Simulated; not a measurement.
Runs of the program on TiSi. It takes space group Amm2 (No. 38, orthorhombic). The conventional cell has a = 3.799 Å, b = 3.613 Å, c = 4.279 Å, α = 90.00°, β = 90.00°, γ = 90.00°. Ti (site symmetry mm2) is surrounded by 8 Si at 2.62 to 2.90 Å and 4 Ti at 2.80 Å. Si (site symmetry mm2) is surrounded by 8 Ti at 2.62 to 2.90 Å and 4 Si at 2.80 Å. The cell comes from a database or a generator and needn't be the stable form of this composition.

```csv
task,level,U,cell,k mesh,screening (1/Å),share of exact exchange,points for each segment of the path,hubbard projectors,double counting,mesh quality,gap on the mesh (eV),pressure (GPa),largest force (eV/Å)
single point,PBE0,-,as given,4 × 5 × 5,-,-,-,-,-,coarse,none,-,0.05
single point,HSE06 form with a typed share of exact exchange,-,as given,4 × 5 × 5,0.4,0.25,-,-,-,coarse,none,-,(b)
relaxation of cell and atoms,BLYP,-,relaxed,7 × 10 × 10,-,-,-,-,-,not flagged,none,0.0,-
phonons,LDA,-,as given,5 × 7 × 7,-,-,-,-,-,not flagged,none,-,-
band structure,HSE06,-,as given,4 × 5 × 5,-,-,4,-,-,coarse,none,-,0.02
single point,HSE06 form with a typed share of exact exchange,-,as given,4 × 5 × 5,0.2,0.25,-,-,-,coarse,none,-,0.02
single point,PBEsol+U,Ti d U = 4 eV,as given,7 × 10 × 10,-,-,-,ortho-atomic (the default),fll (the default),not flagged,none,2.3,(a)
band structure,HSE06,-,as given,6 × 6 × 6,-,-,4,-,-,coarse,none,-,0.04
```

Alike in all rows: potentials or basis built-in PAW; no spin polarisation; cutoff (eV) 420; smearing fermi-dirac 0.05 eV.

Q: Fill in the values left out.

A: (a) 0.06; (b) 0.03.

Caveats: some runs use coarse meshes; the PAW data sets come from PBE, with cores solved anew for the run's functional, which leaves a small shift of forces and pressure; the potentials were made for another functional, which shifts forces and pressure (some runs); the plane-wave basis is chosen anew once the cell has moved, so the energies of steps on either side of that aren't comparable (some runs); U without spin polarisation on a metal has little footing (some runs); the U is typed as a test and isn't derived for this compound (some runs).

A k mesh can miss the band edges.

A gap of «none» marks a metal or a gap under the smearing width.

Not every run made on this cell is shown here.

Time and hardware: 8 timed runs behind this took 4.8 to 58 s of wall time each (median 20 s), on 2 threads of various AMD EPYC, Arm Neoverse and Intel Xeon processors, plus one NVIDIA H100 GPU for 3 of the runs. For example: LDA phonon run, 4.8 s on 2 threads; PBEsol+U single point (2 atoms), 5.4 s on 2 threads; PBE0 single point (2 atoms), 16 s on one NVIDIA H100 GPU, with 2 threads; BLYP cell relaxation (2 atoms), 23 s on 2 threads; HSE06 band structure (2 runs, 2 atoms), 24 to 58 s each on one NVIDIA H100 GPU, with 2 threads. This isn't a like-for-like benchmark. The hosts were shared, and the program was a development build.
